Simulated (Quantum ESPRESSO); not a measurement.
# MnAu (P4/mmm) in Quantum ESPRESSO: notebook

Runs on MnAu. Level: PBEsol. Tasks: relaxation of cell and atoms.

Everything below comes from runs of Quantum ESPRESSO 7.5. Logs are shortened: lines on timing, memory, paths and dates and some standing lists are left out, and cuts for length are marked.

### Step 1. The crystal as given

Symmetry: P4/mmm, No. 123, tetragonal system. Conventional cell: a = 3.189 Å, b = 3.189 Å, c = 3.310 Å, α = 90.00°, β = 90.00°, γ = 90.00°. Au (site symmetry 4/mmm) is surrounded by 8 Mn at 2.80 Å and 4 Au at 3.19 Å. Mn (site symmetry 4/mmm) has 8 Au at 2.80 Å and 4 Mn at 3.19 Å as nearest neighbours.

The cell comes from a database or a generator and needn't be the stable form of this composition.

### Step 2. Relaxation of cell and atoms, PBEsol, collinear spin, ferromagnetic start, target pressure 5 GPa, at which the enthalpy is minimised

pw.in

```
&CONTROL
  calculation = 'vc-relax'
  prefix = 'pwscf'
  outdir = './tmp'
  pseudo_dir = './pseudo'
  tprnfor = .true.
  tstress = .true.
  disk_io = 'low'
  nstep = 40
  forc_conv_thr = 0.0004
  etot_conv_thr = 1d-05
/
&SYSTEM
  ibrav = 0
  nat = 2
  ntyp = 2
  ecutwfc = 52
  ecutrho = 414
  nbnd = 23
  occupations = 'smearing'
  smearing = 'fd'
  degauss = 0.00367493
  nspin = 2
  starting_magnetization(1) = 0
  starting_magnetization(2) = 0.2667
/
&ELECTRONS
  conv_thr = 4d-10
  electron_maxstep = 120
  mixing_beta = 0.3
/
&IONS
  ion_dynamics = 'bfgs'
/
&CELL
  cell_dynamics = 'bfgs'
  press = 50
  press_conv_thr = 0.3
/
ATOMIC_SPECIES
Au   196.9666 au_pbesol_v1.uspp.F.UPF
Mn    54.9380 mn_pbesol_v1.5.uspp.F.UPF
CELL_PARAMETERS angstrom
   3.1887250000    0.0000000000    0.0000000000
   0.0000000000    3.1887250000    0.0000000000
   0.0000000000    0.0000000000    3.3098630000
ATOMIC_POSITIONS angstrom
Au     0.0000000000    0.0000000000    0.0000000000
Mn     1.5943625000    1.5943625000    1.6549315000
K_POINTS automatic
7 7 7 0 0 0
```

Potentials or basis: GBRV 1.5 PBEsol.

Run with:

```sh
> OMP_NUM_THREADS=1 mpirun -n 2 pw.x -nk 2 -in pw.in > pw.out
```

pw.out:

```text
This program is part of the open-source Quantum ESPRESSO suite
     for quantum simulation of materials; please cite
         "P. Giannozzi et al., J. Phys.:Condens. Matter 21 395502 (2009);
         "P. Giannozzi et al., J. Phys.:Condens. Matter 29 465901 (2017);
         "P. Giannozzi et al., J. Chem. Phys. 152 154105 (2020);
     in publications or presentations arising from this work. More details at

     Message from routine setup:
     using ibrav=0 with symmetry is DISCOURAGED, use correct ibrav instead

     K-points division:     npool     =       2
     Subspace diagonalization in iterative solution of the eigenvalue problem:
     a serial algorithm will be used

     G-vector sticks info
     --------------------
     sticks:   dense  smooth     PW     G-vecs:    dense   smooth      PW
     Sum        1201     593    185                32281    11461    1959

     Using Slab Decomposition

     bravais-lattice index     =            0
     lattice parameter (alat)  =       6.0258  a.u.
     unit-cell volume          =     227.1124 (a.u.)^3
     number of atoms/cell      =            2
     number of atomic types    =            2
     number of electrons       =        26.00
     number of Kohn-Sham states=           23
     kinetic-energy cutoff     =      52.0000  Ry
     charge density cutoff     =     414.0000  Ry
     scf convergence threshold =      4.0E-10
     mixing beta               =       0.3000
     number of iterations used =            8  plain     mixing
     energy convergence thresh.=      1.0E-05
     force convergence thresh. =      4.0E-04
     press convergence thresh. =      3.0E-01
     Exchange-correlation= SLA  PW   PSX  PSC
                           (   1   4  10   8   0   0   0)
     nstep                     =           40

     celldm(1)=   6.025817  celldm(2)=   0.000000  celldm(3)=   0.000000
     celldm(4)=   0.000000  celldm(5)=   0.000000  celldm(6)=   0.000000

     crystal axes: (cart. coord. in units of alat)
               a(1) = (   1.000000   0.000000   0.000000 )
               a(2) = (   0.000000   1.000000   0.000000 )
               a(3) = (   0.000000   0.000000   1.037989 )

     reciprocal axes: (cart. coord. in units 2 pi/alat)
               b(1) = (  1.000000  0.000000  0.000000 )
               b(2) = (  0.000000  1.000000  0.000000 )
               b(3) = (  0.000000  0.000000  0.963401 )

     PseudoPot. # 1 for Au read from file:
     au_pbesol_v1.uspp.F.UPF
     Pseudo is Ultrasoft + core correction, Zval = 11.0
     Generated by new atomic code, or converted to UPF format
     Using radial grid of  985 points,  7 beta functions with:
                l(1) =   0
                l(2) =   0
                l(3) =   1
                l(4) =   1
                l(5) =   2
                l(6) =   2
                l(7) =   3
     Q(r) pseudized with  6 coefficients,  rinner =    1.900   1.900   1.900
                                                       1.900   1.900   1.900
[... 28 lines left out ...]

     site n.     atom                  positions (alat units)
         1        Au     tau(   1) = (   0.0000000   0.0000000   0.0000000  )
         2        Mn     tau(   2) = (   0.5000000   0.5000000   0.5189947  )

     number of k points=    40  Fermi-Dirac smearing, width (Ry)=  0.0037
                       cart. coord. in units 2pi/alat
        k(    1) = (   0.0000000   0.0000000   0.0000000), wk =   0.0029155
        k(    2) = (   0.0000000   0.0000000   0.1376287), wk =   0.0058309
        k(    3) = (   0.0000000   0.0000000   0.2752574), wk =   0.0058309
        k(    4) = (   0.0000000   0.0000000   0.4128861), wk =   0.0058309
        k(    5) = (   0.0000000   0.1428571   0.0000000), wk =   0.0116618
        k(    6) = (   0.0000000   0.1428571   0.1376287), wk =   0.0233236
[... 32 lines left out ...]
        k(   39) = (   0.4285714   0.4285714   0.2752574), wk =   0.0233236
        k(   40) = (   0.4285714   0.4285714   0.4128861), wk =   0.0233236

     Dense  grid:    32281 G-vectors     FFT dimensions: (  40,  40,  45)

     Smooth grid:    11461 G-vectors     FFT dimensions: (  27,  27,  30)

     Check: negative core charge=   -0.000017
     Generating pointlists ...
     new r_m :   0.3618 (alat units)  2.1802 (a.u.) for type    1
     new r_m :   0.3618 (alat units)  2.1802 (a.u.) for type    2

     Initial potential from superposition of free atoms

     starting charge      25.4998, renormalised to      26.0000
     Starting wfcs are   22 randomized atomic wfcs +    1 random wfcs

     Self-consistent Calculation

     iteration #  1     ecut=    52.00 Ry     beta= 0.30
     Davidson diagonalization with overlap
     ethr =  1.00E-02,  avg # of iterations =  4.7

     total energy              =    -325.71769496 Ry
     estimated scf accuracy    <       0.62298247 Ry
[... 103 lines left out ...]
     total magnetization       =     4.30 Bohr mag/cell
     absolute magnetization    =     4.40 Bohr mag/cell

[... 110 further cycles ...]
     iteration #  5     ecut=    52.00 Ry     beta= 0.30
     Davidson diagonalization with overlap
     ethr =  1.34E-05,  avg # of iterations =  1.8

     negative rho (up, down):  0.000E+00 1.558E-04
[... 103 lines left out ...]
     iteration # 14     ecut=    52.00 Ry     beta= 0.30
     Davidson diagonalization with overlap
     ethr =  1.00E-13,  avg # of iterations =  1.3

     negative rho (up, down):  0.000E+00 1.555E-04

     Magnetic moment per site  (integrated on atomic sphere of radius R)
     atom   1 (R=0.349)  charge=  8.9299  magn=  0.1444
     atom   2 (R=0.349)  charge= 13.5401  magn=  3.8558

     End of self-consistent calculation

 ------ SPIN UP ------------

          k = 0.0000 0.0000 0.0000 (  1309 PWs)   bands (ev):

   -65.0538 -33.8988 -33.8988 -33.8988   6.2469   9.3312   9.3312  11.5575
    11.5575  11.5587  13.7802  13.7813  14.7684  14.7687  14.7687  22.5314
    22.5380  22.5380  28.8328  30.1278  30.1313  34.0695  34.0699
[... 231 lines left out ...]
   -65.0471 -33.9262 -33.9262 -33.9260   9.8085   9.9502   9.9506  12.0663
    12.0667  12.1177  13.2620  13.2629  14.3098  14.3104  18.8591  21.0502
    21.4843  21.4847  22.6267  24.3783  24.3799  25.9171  36.1291

 ------ SPIN DOWN ----------

          k = 0.0000 0.0000 0.0000 (  1309 PWs)   bands (ev):

   -60.7247 -29.6661 -29.6661 -29.6661   6.6870   9.7139   9.7141  11.9866
    11.9866  11.9877  16.9731  16.9743  18.1269  18.1269  18.1270  23.1308
    23.1375  23.1375  30.0538  31.3741  31.3779  34.3014  34.3019
[... 231 lines left out ...]
   -60.7168 -29.6997 -29.6996 -29.6994  10.0644  10.1764  10.1768  12.7718
    12.7725  14.0867  15.0930  15.0936  18.3254  18.3257  20.1496  21.8311
    22.8805  22.8810  24.1148  25.3631  25.3646  26.8723  36.2692

     the Fermi energy is    16.1996 ev

!    total energy              =    -325.81845231 Ry
     estimated scf accuracy    <          3.9E-13 Ry
     smearing contrib. (-TS)   =      -0.00082068 Ry
     internal energy E=F+TS    =    -325.81763163 Ry

     The total energy is F=E-TS. E is the sum of the following terms:
     one-electron contribution =     -94.80625167 Ry
     hartree contribution      =      68.37488404 Ry
     xc contribution           =     -88.42319688 Ry
     ewald contribution        =    -210.96306712 Ry

     total magnetization       =     4.15 Bohr mag/cell
     absolute magnetization    =     4.23 Bohr mag/cell

     convergence has been achieved in  14 iterations

     negative rho (up, down):  0.000E+00 1.555E-04

     Forces acting on atoms (cartesian axes, Ry/au):

     atom    1 type  1   force =     0.00000000    0.00000000    0.00000000
     atom    2 type  2   force =     0.00000000    0.00000000    0.00000000

     Total force =     0.000000     Total SCF correction =     0.000000

     Computing stress (Cartesian axis) and pressure

     negative rho (up, down):  0.000E+00 1.555E-04
          total   stress  (Ry/bohr**3)                   (kbar)     P=       49.31
   0.00033545   0.00000000   0.00000000           49.35        0.00        0.00
   0.00000000   0.00033545   0.00000000            0.00       49.35        0.00
   0.00000000   0.00000000   0.00033471            0.00        0.00       49.24

=------------------------------------------------------------------------------=
   JOB DONE.
=------------------------------------------------------------------------------=
```

It took 6 min on 2 MPI ranks of Arm Neoverse V1, shared host; peak memory 0.38 GiB.

What came out:

```
Free energy                                            : -4432.9859 eV
Relaxed volume                                         : 15.28 Å³/atom
Relaxed cell                                           : a = 3.126 Å, b = 3.126 Å, c = 3.127 Å, α = 90.00°, β = 90.00°, γ = 90.00°
Space group after relaxing (to 0.05 Å)                 : Pm-3m (No. 221)
Energy change on relaxing (the enthalpy is what falls) : -19.0 meV/atom
Ionic steps                                            : 12
Pressure after relaxing                                : 4.9 GPa
Band gap on the k mesh                                 : none (metal or under the smearing width)
Net moment                                             : 4.15 μB per cell
Absolute moment                                        : 4.23 μB per cell
Site moments                                           : Au +0.14; Mn +3.86 μB
Valence electrons inside the program's atomic spheres  : Au 8.93; Mn 13.54
```

The path:
```
step  energy change (eV)  largest force (eV/Å)  pressure (GPa)  volume (Å³)
   1              0.0000                0.0000           -7.11        33.65
   2             -0.0496                0.0000           -0.14        31.62
   3             -0.0260                0.0000            6.05        30.26
   4             -0.0335                0.0000            5.07        30.47
   5             -0.0346                0.0000            4.96        30.50
   6             -0.0359                0.0000            4.86        30.54
   7             -0.0373                0.0000            4.76        30.57
   8             -0.0389                0.0000            4.66        30.61
   9             -0.0405                0.0000            4.55        30.64
  10             -0.0406                0.0000            4.57        30.64
  11             -0.0396                0.0000            4.75        30.61
  12             -0.0381                0.0000            5.00        30.56
```

Final structure:
```yaml
crystal:
  lattice:
    - [3.12609, 0.00000, 0.00000]
    - [0.00000, 3.12609, 0.00000]
    - [0.00000, 0.00000, 3.12675]
  atoms:
    - { symbol: Au, position: [0.00000, 0.00000, 0.00000] }
    - { symbol: Mn, position: [0.50000, 0.50000, 0.50000] }
```

Levels at points of the mesh, in eV from the Fermi level:
Spin up:
| k point | band 13 | band 14 | band 15 | band 16 | band 17 | band 18 |
| --- | --- | --- | --- | --- | --- | --- |
| (0.00, 0.00, 0.00) | -1.43 | -1.43 | -1.43 | 6.33 | 6.34 | 6.34 |
Spin down:
| k point | band 9 | band 10 | band 11 | band 12 | band 13 | band 14 |
| --- | --- | --- | --- | --- | --- | --- |
| (0.00, 0.00, 0.00) | -4.21 | -4.21 | 0.77 | 0.77 | 1.93 | 1.93 |

### Step 3. Relaxation of cell and atoms, PBEsol, collinear spin, ferromagnetic start, target pressure 10 GPa, at which the enthalpy is minimised

Changes to pw.in since step 2:

```diff
@@ -36,3 +36,3 @@
   cell_dynamics = 'bfgs'
-  press = 50
+  press = 100
   press_conv_thr = 0.3
```

Potentials or basis: GBRV 1.5 PBEsol.

Run with:

```sh
> OMP_NUM_THREADS=1 mpirun -n 2 pw.x -nk 2 -in pw.in > pw.out
```

pw.out:

```text
This program is part of the open-source Quantum ESPRESSO suite
     for quantum simulation of materials; please cite
         "P. Giannozzi et al., J. Phys.:Condens. Matter 21 395502 (2009);
         "P. Giannozzi et al., J. Phys.:Condens. Matter 29 465901 (2017);
         "P. Giannozzi et al., J. Chem. Phys. 152 154105 (2020);
     in publications or presentations arising from this work. More details at

     Message from routine setup:
     using ibrav=0 with symmetry is DISCOURAGED, use correct ibrav instead

     K-points division:     npool     =       2
     Subspace diagonalization in iterative solution of the eigenvalue problem:
     a serial algorithm will be used

     G-vector sticks info
     --------------------
     sticks:   dense  smooth     PW     G-vecs:    dense   smooth      PW
     Sum        1201     593    185                32281    11461    1959

     Using Slab Decomposition

     bravais-lattice index     =            0
     lattice parameter (alat)  =       6.0258  a.u.
     unit-cell volume          =     227.1124 (a.u.)^3
     number of atoms/cell      =            2
     number of atomic types    =            2
     number of electrons       =        26.00
     number of Kohn-Sham states=           23
     kinetic-energy cutoff     =      52.0000  Ry
     charge density cutoff     =     414.0000  Ry
     scf convergence threshold =      4.0E-10
[... 332 lines left out ...]
     Davidson diagonalization with overlap
     ethr =  1.00E-13,  avg # of iterations =  1.7

     Magnetic moment per site  (integrated on atomic sphere of radius R)
     atom   1 (R=0.345)  charge=  8.8670  magn=  0.0891
     atom   2 (R=0.345)  charge= 13.5551  magn=  3.5737

     End of self-consistent calculation

 ------ SPIN UP ------------

          k = 0.0000 0.0000 0.0000 (  1247 PWs)   bands (ev):

   -63.9068 -32.7800 -32.7360 -32.7360   6.8480   9.9019   9.9110  12.2185
    12.2185  13.0338  14.3062  15.0652  15.7894  15.9984  15.9984  20.6135
    25.4682  25.4682  27.9165  32.9495  32.9613  33.6010  36.1901
[... 231 lines left out ...]
   -63.8944 -32.7995 -32.7995 -32.7794  10.2518  10.6599  10.7387  12.6587
    13.1286  13.2244  13.8475  14.5746  15.2387  15.7040  20.1184  22.1803
    22.5998  23.2786  24.2081  25.1242  26.3399  27.5201  36.8740

 ------ SPIN DOWN ----------

          k = 0.0000 0.0000 0.0000 (  1247 PWs)   bands (ev):

   -59.8698 -28.8295 -28.7938 -28.7938   7.1825  10.1342  10.2566  12.6167
    12.6167  13.3001  17.2821  18.0246  19.0653  19.0653  19.0958  21.0879
    25.9582  25.9582  29.1121  33.7365  33.8866  34.2444  36.3858
[... 231 lines left out ...]
   -59.8555 -28.8689 -28.8688 -28.8290  10.4101  10.8484  10.9252  13.2351
    13.8810  14.9521  15.5946  16.1288  18.9578  19.4154  21.4128  23.0159
    23.8266  24.2096  25.6134  26.0443  27.2994  28.3085  36.9946

     the Fermi energy is    16.9488 ev

!    total energy              =    -325.81427828 Ry
     estimated scf accuracy    <          7.2E-13 Ry
     smearing contrib. (-TS)   =      -0.00063978 Ry
     internal energy E=F+TS    =    -325.81363850 Ry

     The total energy is F=E-TS. E is the sum of the following terms:
     one-electron contribution =     -90.45222513 Ry
     hartree contribution      =      67.05156341 Ry
     xc contribution           =     -88.46164719 Ry
     ewald contribution        =    -213.95132959 Ry

     total magnetization       =     3.75 Bohr mag/cell
     absolute magnetization    =     3.89 Bohr mag/cell

     convergence has been achieved in  15 iterations

     Forces acting on atoms (cartesian axes, Ry/au):

     atom    1 type  1   force =     0.00000000    0.00000000    0.00000000
     atom    2 type  2   force =     0.00000000    0.00000000    0.00000000

     Total force =     0.000000     Total SCF correction =     0.000000

     Computing stress (Cartesian axis) and pressure

          total   stress  (Ry/bohr**3)                   (kbar)     P=       99.50
   0.00067548   0.00000000   0.00000000           99.37        0.00        0.00
   0.00000000   0.00067548   0.00000000            0.00       99.37        0.00
   0.00000000   0.00000000   0.00067825            0.00        0.00       99.77

=------------------------------------------------------------------------------=
   JOB DONE.
=------------------------------------------------------------------------------=
```

It took 9.6 min on 2 MPI ranks of Arm Neoverse V1, shared host; peak memory 0.36 GiB.

What came out:

```
Free energy                                            : -4432.9291 eV
Relaxed volume                                         : 14.63 Å³/atom
Relaxed cell                                           : a = 2.922 Å, b = 2.922 Å, c = 3.426 Å, α = 90.00°, β = 90.00°, γ = 90.00°
Space group after relaxing (to 0.05 Å)                 : P4/mmm (No. 123)
Energy change on relaxing (the enthalpy is what falls) : +9.4 meV/atom
Ionic steps                                            : 21
Pressure after relaxing                                : 10.0 GPa
Band gap on the k mesh                                 : none (metal or under the smearing width)
Net moment                                             : 3.75 μB per cell
Absolute moment                                        : 3.89 μB per cell
Site moments                                           : Au +0.09; Mn +3.57 μB
Valence electrons inside the program's atomic spheres  : Au 8.87; Mn 13.56
```

Step by step:
```csv
step,energy change (eV),largest force (eV/Å),pressure (GPa),volume (Å³)
1,0.0000,0.0000,-7.11,33.65
2,-0.0415,0.0000,3.43,30.80
3,0.0266,0.0000,11.09,29.26
4,0.0129,0.0000,9.85,29.47
5,0.0143,0.0000,9.97,29.44
6,0.0152,0.0000,10.05,29.43
7,0.0159,0.0000,10.12,29.42
8,0.0165,0.0000,10.17,29.41
9,0.0172,0.0000,10.24,29.39
10,0.0178,0.0000,10.30,29.38
11,0.0184,0.0000,10.37,29.37
12,0.0187,0.0000,10.42,29.36
13,0.0184,0.0000,10.36,29.37
14,0.0175,0.0000,10.11,29.37
15,0.0161,0.0000,9.60,29.36
16,0.0156,0.0000,9.61,29.31
17,0.0302,0.0000,10.42,29.17
18,0.0167,0.0000,9.74,29.29
19,0.0180,0.0000,9.88,29.27
20,0.0182,0.0000,9.91,29.26
21,0.0189,0.0000,9.98,29.25
```

Final structure:
```xyz
2
Lattice="2.9222 0.0000 0.0000 0.0000 2.9222 0.0000 0.0000 0.0000 3.4258" Properties=species:S:1:pos:R:3 pbc="T T T"
Au    0.0000    0.0000    0.0000
Mn    1.4611    1.4611    1.7129
```

(Part 1 of 2 ends here.)
